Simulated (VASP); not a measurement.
Crystal: YSb.

```xyz
2
Lattice="0.0000 3.0950 3.0950 3.0950 0.0000 3.0950 3.0950 3.0950 0.0000" Properties=species:S:1:pos:R:3 pbc="T T T"
Sb    0.0000    0.0000    0.0000
Y     3.0950    3.0950    3.0950
```

| Property | Result |
| --- | --- |
| Program | VASP 6.6.1 |
| Task | relaxation of cell and atoms |
| Functional | RPBE |
| Potentials or basis | VASP PAW PBE potentials, release 64 (Sb, Y_sv) |
| Cutoff | 600 eV |
| k mesh | 8 × 8 × 8 |
| Occupations | fermi-dirac, width 0.05 eV |
| Spin | no spin polarisation |

At the start: pressure 2.1 GPa; volume 29.65 Å³/atom.

**Question.** Where does the relaxation end?

**Answer.** Over 3 steps the energy falls by 6.7 meV/atom and the volume is 30.70 Å³/atom (+3.6 %); space group Fm-3m (No. 225, to 0.05 Å).

The path:
| step | energy change (eV) | largest force (eV/Å) | pressure (GPa) | volume (Å³) |
| --- | --- | --- | --- | --- |
| 1 | 0.0000 | 0.0000 | 2.11 | 59.29 |
| 2 | -0.0089 | 0.0000 | -1.12 | 62.71 |
| 3 | -0.0135 | 0.0000 | 0.00 | 61.41 |

Final structure:
```
CELL_PARAMETERS angstrom
0.00000 3.13138 3.13138
3.13138 0.00000 3.13138
3.13138 3.13138 0.00000
ATOMIC_POSITIONS crystal
Sb 0.00000 0.00000 0.00000
Y 0.50000 0.50000 0.50000
```

Caveat: the PAW data sets were made with another functional, which shifts forces and pressure a little.

Timing: the RPBE cell relaxation behind this (2 atoms in its input) took 53 s on one MPI rank of AMD EPYC 9R45 (Zen 5). Launch command: `mpirun -np 1 vasp_std > vasp.out`. The host was shared, so the time is rough.
